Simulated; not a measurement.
**Pb: stiffness from a series of strains**

```
CELL_PARAMETERS angstrom
0.00000 3.43900 3.43900
3.43900 0.00000 3.43900
3.43900 3.43900 0.00000
ATOMIC_POSITIONS crystal
Pb 0.00000 0.00000 0.00000
Pb 0.25000 0.25000 0.25000
```

Atoms are numbered in the order listed.

The cell is the one relaxed in the Materials Project (mp-1247117), not relaxed further here; entries there can be hypothetical.

No spin–orbit coupling, which matters for the heavy atoms here.

Level of theory: DFT, PBE, all-electron LAPW, scalar-relativistic.

Sampling and basis: a Γ-centred 8×8×8 k mesh, Fermi–Dirac smearing of 0.05 eV, basis error target 0.25 meV/atom, no spin polarisation.

The strain is applied along the Cartesian axes of the cell as listed (γ is the engineering shear, twice εxy = εyz = εzx). Fractional coordinates are held (clamped ions).

σ is the change of stress from the unstrained cell, whose pressure is 2.37 GPa (positive in compression); in σ tension is positive, so slopes are stress–strain coefficients at that pressure. In a metal the k mesh adds noise.

Only quantities that a quadratic follows smoothly over the whole series are listed; rougher ones are left out.

```csv
γ,σxy (GPa)
-0.0300,-1.19
-0.0200,-0.77
-0.0100,-0.38
0.0000,0.00
0.0200,0.70
0.0300,1.02
```

Fit the series and read off the stiffness at zero strain.

Least-squares fits y = p0 + p1 x + p2 x² to the rows give σxy (GPa): p1 = 36.8, p2 = -94. So C44 (clamped ions) = 37 GPa.

One run, at γ = 0.0100, is withheld. Predict its row.

The fits give 0.36; the run gave 0.36.

Cost: 7 timed runs behind this (inputs of 2 atoms) needed 49 s to 2.4 min of wall time each (median 1.8 min), on one thread of Arm Neoverse N1 or Arm Neoverse V1. Launch command: `dft run input.yaml --threads 1 --pin off --max-ram 3072MiB --backend cpu --events-out ev --progress --plain --runs-dir out`. The hosts were shared, so the times are rough. The program was a development build.
